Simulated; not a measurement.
# BiO (R3m): notebook, part 2 of 2

## 4. Single point, r2SCAN, 20.76 Å³/atom (volume scaled by 0.96)

File input.yaml:

```yaml
crystal:
  lattice:
    - [1.9728695734, 1.1390367793, 3.0801298838]
    - [-1.9728695734, 1.1390367793, 3.0801298838]
    - [0.0, -2.2780735586, 3.0801298838]
  atoms:
    - { symbol: Bi, position: [0.007272, 0.007272, 0.007272] }
    - { symbol: O, position: [0.267728, 0.267728, 0.267728] }
hamiltonian:
  xc: r2scan
  pseudopotentials: { kind: paw }
kpoints:
  mp_grid: { grid: [8, 8, 8] }
scf:
  occupations: { method: fermi_dirac, width: 0.05 }
output:
  forces: true
  stress: true
  eigenvalues: true
```

On the command line:

```console
dft run input.yaml --threads 2 --pin off --max-ram 5632MiB --backend cpu --events-out ev --progress --plain --runs-dir out
```

Wall time 4.8 s (2 threads of Arm Neoverse V2, shared host); peak memory 0.46 GiB.

Results (log left out):

| Item | Value |
| --- | --- |
| Free energy | -12977.9068 eV |
| Pressure | 1.5 GPa |
| Largest force | 0.042 eV/Å |
| Band gap on the k mesh | none (metal or under the smearing width) |

Caveat: spin-orbit coupling is left out, which moves the levels of the heavy elements; an odd number of electrons without spin polarisation forces a metal; a magnetic or distorted state may lie lower; the PAW data sets come from PBE, with cores solved anew for the run's functional, which leaves a small shift of forces and pressure.

## 5. Single point, r2SCAN, 21.20 Å³/atom (volume scaled by 0.98)

input.yaml, as its differences from that of step 4:

```diff
@@ -2,5 +2,5 @@
   lattice:
-    - [1.9728695734, 1.1390367793, 3.0801298838]
-    - [-1.9728695734, 1.1390367793, 3.0801298838]
-    - [0.0, -2.2780735586, 3.0801298838]
+    - [1.9864760004, 1.1468924536, 3.1013728301]
+    - [-1.9864760004, 1.1468924536, 3.1013728301]
+    - [0.0, -2.2937849072, 3.1013728301]
   atoms:
```

On the command line:

```console
dft run input.yaml --threads 2 --pin off --max-ram 5632MiB --backend cpu --events-out ev --progress --plain --runs-dir out
```

Run time: 4.8 s. Hardware: 2 threads of Arm Neoverse V2, shared host; peak memory 0.47 GiB.

Results (log left out):

```
Free energy            : -12977.9100 eV
Pressure               : -0.3 GPa
Largest force          : 0.032 eV/Å
Band gap on the k mesh : none (metal or under the smearing width)
```

Caveat: spin-orbit coupling is left out, which moves the levels of the heavy elements; an odd number of electrons without spin polarisation forces a metal; a magnetic or distorted state may lie lower; the PAW data sets come from PBE, with cores solved anew for the run's functional, which leaves a small shift of forces and pressure.

## 6. Single point, r2SCAN, 21.63 Å³/atom

input.yaml, as its differences from that of step 5:

```diff
@@ -2,5 +2,5 @@
   lattice:
-    - [1.9864760004, 1.1468924536, 3.1013728301]
-    - [-1.9864760004, 1.1468924536, 3.1013728301]
-    - [0.0, -2.2937849072, 3.1013728301]
+    - [1.9998985427, 1.154641962, 3.1223286876]
+    - [-1.9998985427, 1.154641962, 3.1223286876]
+    - [0.0, -2.309283924, 3.1223286876]
   atoms:
@@ -19 +19,5 @@
   eigenvalues: true
+  write_density: true
+  write_potential: true
+  elf: true
+  volumetric_format: npy
```

Potentials or basis: built-in PAW.

On the command line:

```console
dft run input.yaml --threads 2 --pin off --max-ram 5632MiB --backend cpu --events-out ev --progress --plain --runs-dir out
```

Run time: 6.4 s. Hardware: 2 threads of Arm Neoverse V2, shared host; peak memory 0.48 GiB.

The run converged. Its results:

```yaml
Free_energy: -12977.9038 eV
Pressure: -2.0 GPa
Largest_force: 0.023 eV/Å
Band_gap_on_the_k_mesh: none (metal or under the smearing width)
```

Caveat: spin-orbit coupling is left out, which moves the levels of the heavy elements; an odd number of electrons without spin polarisation forces a metal; a magnetic or distorted state may lie lower; the PAW data sets come from PBE, with cores solved anew for the run's functional, which leaves a small shift of forces and pressure.

## 7. Single point, r2SCAN, 22.06 Å³/atom (volume scaled by 1.02)

File input.yaml:

```yaml
crystal:
  lattice:
    - [2.0131432899, 1.1622888204, 3.1430069636]
    - [-2.0131432899, 1.1622888204, 3.1430069636]
    - [0.0, -2.3245776407, 3.1430069636]
  atoms:
    - { symbol: Bi, position: [0.007272, 0.007272, 0.007272] }
    - { symbol: O, position: [0.267728, 0.267728, 0.267728] }
hamiltonian:
  xc: r2scan
  pseudopotentials: { kind: paw }
kpoints:
  mp_grid: { grid: [8, 8, 8] }
scf:
  occupations: { method: fermi_dirac, width: 0.05 }
output:
  forces: true
  stress: true
  eigenvalues: true
```

On the command line:

```console
dft run input.yaml --threads 2 --pin off --max-ram 5632MiB --backend cpu --events-out ev --progress --plain --runs-dir out
```

It took 4.8 s on 2 threads of Arm Neoverse V2, shared host; peak memory 0.47 GiB.

It converged, with:

| Quantity | Value |
| --- | --- |
| Free energy | -12977.8892 eV |
| Pressure | -3.4 GPa |
| Largest force | 0.014 eV/Å |
| Band gap on the k mesh | none (metal or under the smearing width) |

Caveat: spin-orbit coupling is left out, which moves the levels of the heavy elements; an odd number of electrons without spin polarisation forces a metal; a magnetic or distorted state may lie lower; the PAW data sets come from PBE, with cores solved anew for the run's functional, which leaves a small shift of forces and pressure.

## 8. Single point, r2SCAN, 22.50 Å³/atom (volume scaled by 1.04)

input.yaml, as its differences from that of step 7:

```diff
@@ -2,5 +2,5 @@
   lattice:
-    - [2.0131432899, 1.1622888204, 3.1430069636]
-    - [-2.0131432899, 1.1622888204, 3.1430069636]
-    - [0.0, -2.3245776407, 3.1430069636]
+    - [2.0262160152, 1.1698363618, 3.1634166717]
+    - [-2.0262160152, 1.1698363618, 3.1634166717]
+    - [0.0, -2.3396727237, 3.1634166717]
   atoms:
```

On the command line:

```console
dft run input.yaml --threads 2 --pin off --max-ram 5632MiB --backend cpu --events-out ev --progress --plain --runs-dir out
```

It took 5.8 s on 2 threads of Arm Neoverse V2, shared host; peak memory 0.48 GiB.

It converged, with:

| Quantity | Value |
| --- | --- |
| Free energy | -12977.8670 eV |
| Pressure | -4.8 GPa |
| Largest force | 0.007 eV/Å |
| Band gap on the k mesh | none (metal or under the smearing width) |

Caveat: spin-orbit coupling is left out, which moves the levels of the heavy elements; an odd number of electrons without spin polarisation forces a metal; a magnetic or distorted state may lie lower; the PAW data sets come from PBE, with cores solved anew for the run's functional, which leaves a small shift of forces and pressure.

## 9. Single point, r2SCAN, 22.93 Å³/atom (volume scaled by 1.06)

input.yaml, as its differences from that of step 8:

```diff
@@ -2,5 +2,5 @@
   lattice:
-    - [2.0262160152, 1.1698363618, 3.1634166717]
-    - [-2.0262160152, 1.1698363618, 3.1634166717]
-    - [0.0, -2.3396727237, 3.1634166717]
+    - [2.0391221977, 1.1772877498, 3.1835663657]
+    - [-2.0391221977, 1.1772877498, 3.1835663657]
+    - [0.0, -2.3545754995, 3.1835663657]
   atoms:
@@ -19 +19,5 @@
   eigenvalues: true
+  write_density: true
+  write_potential: true
+  elf: true
+  volumetric_format: npy
```

Potentials or basis: built-in PAW.

On the command line:

```console
dft run input.yaml --threads 2 --pin off --max-ram 5632MiB --backend cpu --events-out ev --progress --plain --runs-dir out
```

Wall time 7.8 s (2 threads of Arm Neoverse V2, shared host); peak memory 0.48 GiB.

The run converged. Its results:

- Free energy: -12977.8381 eV
- Pressure: -5.9 GPa
- Band gap on the k mesh: none (metal or under the smearing width)

Caveat: spin-orbit coupling is left out, which moves the levels of the heavy elements; an odd number of electrons without spin polarisation forces a metal; a magnetic or distorted state may lie lower; the PAW data sets come from PBE, with cores solved anew for the run's functional, which leaves a small shift of forces and pressure.

## 10. Equation of state, r2SCAN

This step only gathers the single runs of the series.

Results:

| Quantity | Value |
| --- | --- |
| Equilibrium volume | 21.12 Å³/atom |
| Bulk modulus at fixed shape and positions | 87 GPa |
| Pressure derivative of the bulk modulus | 4.5 |

Energy against volume, from the lowest point:
```
volume (Å³/atom)  energy (meV/atom)
          20.332               8.49
          20.765               1.61
          21.197               0.00
          21.630               3.11
          22.063              10.43
          22.495              21.51
          22.928              35.97
```

Caveat: the cell was scaled at fixed shape and fractional positions, which overstates the stiffness of a crystal with free parameters, most of all of layers and chains; the PAW data sets were made with another functional, which shifts forces and pressure a little; spin-orbit coupling is left out, which moves the levels of the heavy elements.

## 11. Band structure, PBE

File input.yaml:

```yaml
crystal:
  lattice:
    - [1.9998985427, 1.154641962, 3.1223286876]
    - [-1.9998985427, 1.154641962, 3.1223286876]
    - [0.0, -2.309283924, 3.1223286876]
  atoms:
    - { symbol: Bi, position: [0.007272, 0.007272, 0.007272] }
    - { symbol: O, position: [0.267728, 0.267728, 0.267728] }
hamiltonian:
  xc: pbe
  pseudopotentials: { kind: paw }
kpoints:
  mp_grid: { grid: [8, 8, 8] }
  band_path:
    path:
      - [[0.0, 0.0, 0.0], [0.5, 0.0, 0.0], [0.5, 0.2578354534, -0.2578354534]]
      - [[0.7421645466, 0.5, 0.2578354534], [0.5, 0.5, 0.5], [0.0, 0.0, 0.0], [0.3789177267, 0.0, -0.3789177267]]
      - [[0.6210822733, 0.3789177267, 0.0], [0.5, 0.5, 0.0], [0.6210822733, 0.6210822733, 0.2578354534], [0.5, 0.5, 0.5]]
      - [[0.5, 0.0, 0.0], [0.7421645466, 0.3789177267, 0.3789177267]]
    npoints: 14
scf:
  occupations: { method: fermi_dirac, width: 0.05 }
  n_extra_bands: 6
output:
  forces: true
  stress: true
  eigenvalues: true
  fatbands: true
```

On the command line:

```console
dft run input.yaml --threads 2 --pin off --max-ram 5632MiB --backend cpu --events-out ev --progress --plain --runs-dir out
```

It took 6.2 s on 2 threads of Arm Neoverse V2, shared host; peak memory 0.34 GiB.

It converged, with:

```
Free energy            : -12962.5223 eV
Pressure               : 0.4 GPa
Largest force          : 0.014 eV/Å
Band gap on the k mesh : none (metal or under the smearing width)
```

Forces in eV/Å, atoms in the order of the input:
```
Bi   0.000  0.000  0.014
O    0.000  0.000 -0.014
```

Levels at the corners of the path, in eV from the Fermi level:
```tsv
point	band 7	band 8	band 9	band 10	band 11	band 12	band 13	band 14
Γ	-10.36	-4.39	-4.39	-4.13	2.09	2.09	2.39	5.34
L	-11.50	-4.91	-4.69	-4.60	0.17	2.48	2.80	6.59
B1	-11.49	-6.04	-5.91	-2.41	0.06	0.56	2.89	6.22
B	-11.49	-6.04	-5.91	-2.41	0.06	0.56	2.89	6.22
Z	-11.10	-5.17	-4.91	-4.91	0.38	2.27	2.27	6.30
Γ	-10.36	-4.39	-4.39	-4.13	2.09	2.09	2.39	5.34
X	-11.54	-6.32	-5.25	-2.56	-0.94	1.79	3.05	5.44
Q	-11.54	-6.32	-5.25	-2.56	-0.94	1.79	3.05	5.44
F	-11.53	-5.76	-5.48	-2.77	-1.99	3.16	3.17	4.55
P1	-11.43	-6.19	-5.48	-2.89	-0.60	1.57	2.98	5.70
Z	-11.10	-5.17	-4.91	-4.91	0.38	2.27	2.27	6.30
L	-11.50	-4.91	-4.69	-4.60	0.17	2.48	2.80	6.59
P	-11.43	-6.19	-5.48	-2.89	-0.60	1.57	2.98	5.70
```

Caveat: spin-orbit coupling is left out, which moves the levels of the heavy elements; an odd number of electrons without spin polarisation forces a metal; a magnetic or distorted state may lie lower.

## 12. Overview

| task | level | cutoff (eV) | points for each segment of the path | gap on the mesh (eV) | pressure (GPa) | largest force (eV/Å) |
| --- | --- | --- | --- | --- | --- | --- |
| band structure | r2SCAN | 500 | 14 | none | -2.0 | 0.02 |
| equation of state | r2SCAN | 500 | - | - | - | - |
| band structure | PBE | 420 | 14 | none | 0.4 | 0.01 |

Alike in all rows: potentials or basis built-in PAW; no spin polarisation; cell as given; k mesh 8 × 8 × 8; smearing fermi-dirac 0.05 eV.

Caveats: spin-orbit coupling is left out, which moves the levels of the heavy elements; an odd number of electrons without spin polarisation forces a metal (some runs); a magnetic or distorted state may lie lower (some runs); the PAW data sets come from PBE, with cores solved anew for the run's functional, which leaves a small shift of forces and pressure (some runs); the cell was scaled at fixed shape and fractional positions, which overstates the stiffness of a crystal with free parameters, most of all of layers and chains (some runs); the PAW data sets were made with another functional, which shifts forces and pressure a little (some runs).

Total energies depend on the potentials used, so only differences within one code and one set of settings carry meaning.
